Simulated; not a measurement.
# TaF3: the effect of functional

TaF3:

```
CELL_PARAMETERS angstrom
3.95254 0.00000 0.00000
0.00000 3.95254 0.00000
0.00000 0.00000 3.95254
ATOMIC_POSITIONS crystal
Ta 0.00000 0.00000 0.00000
F 0.00000 0.00000 0.50000
F 0.00000 0.50000 0.00000
F 0.50000 0.00000 0.00000
```

The cell isn't the ideal one: volume scaled by 1.04.

Alike in all runs:

- Program: an electronic-structure code
- Task: single point
- Potentials or basis: built-in PAW
- Cutoff: 420 eV (not typed: the program's choice for these potentials)
- k mesh: 7 × 7 × 7
- Occupations: fermi-dirac, width 0.05 eV
- Spin: no spin polarisation

| functional | pressure (GPa) |
| --- | --- |
| LDA | 8.7 |
| PBE | 18.0 |
| PBEsol | ? |

**Question.** What does the run with functional PBEsol give?

**Answer.** Pressure 13.3 GPa.

Caveats: the PAW data sets come from PBE, with cores solved anew for the run's functional, which leaves a small shift of forces and pressure (some runs).

Wall times with 4 atoms in the input: PBEsol single point, 2 s; PBE single point, 2.4 s; LDA single point, 3.8 s. They ran on one thread of Intel Xeon at 2.3 GHz. The times give a sense of scale, and aren't a controlled comparison. The hosts were shared, so the times are rough. The program was a development build.
